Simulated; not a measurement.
Crystal: TiPd.

```
CELL_PARAMETERS angstrom
3.18000 0.00000 0.00000
0.00000 3.18000 0.00000
0.00000 0.00000 3.18000
ATOMIC_POSITIONS crystal
Pd 0.00000 0.00000 0.00000
Ti 0.50000 0.50000 0.50000
```

* Program: an electronic-structure code
* Task: single point
* Functional: PBE
* Potentials or basis: all-electron LAPW, scalar-relativistic
* Cutoff: 253 eV (chosen from the basis error)
* Basis error allowed: 0.001 eV/atom
* k mesh: 8 × 8 × 8
* Occupations: fermi-dirac, width 0.05 eV
* Spin: no spin polarisation

On this cell: pressure -0.5 GPa; largest force zero by symmetry; band gap on the k mesh none (metal or under the smearing width).

The same run follows on a disturbed copy (atoms moved at random, drawn with an rms of 0.05 Å):

```
Pd Ti
1.0
     3.18000    0.00000    0.00000
     0.00000    3.18000    0.00000
     0.00000    0.00000    3.18000
Pd Ti
1 1
Direct
  0.98753 0.00347 0.00229
  0.51128 0.49984 0.50092
```

Q: What changes?

A: The energy (extrapolated to zero smearing) moves by +4.6 meV/atom; pressure -0.2 GPa; largest force 0.238 eV/Å; band gap on the k mesh none (metal or under the smearing width).

Forces in eV/Å, atoms in the order of the input:
```
Pd   0.235 -0.036 -0.014
Ti  -0.235  0.036  0.014
```

Stress tensor (GPa, compression positive):
```
-0.36 -0.03 -0.01
-0.03 -0.19  0.00
-0.01  0.00 -0.18
```

Run times: of two timed runs behind this (PBE single point; inputs of 2 atoms), the shorter took 11 s of wall time and the longer 2 min, on one thread of Arm Neoverse V1. Launch command: `dft run input.yaml --threads 1 --pin off --max-ram 3072MiB --backend cpu --events-out ev --progress --plain --runs-dir out`. The hosts were shared with other jobs. The program was a development build.
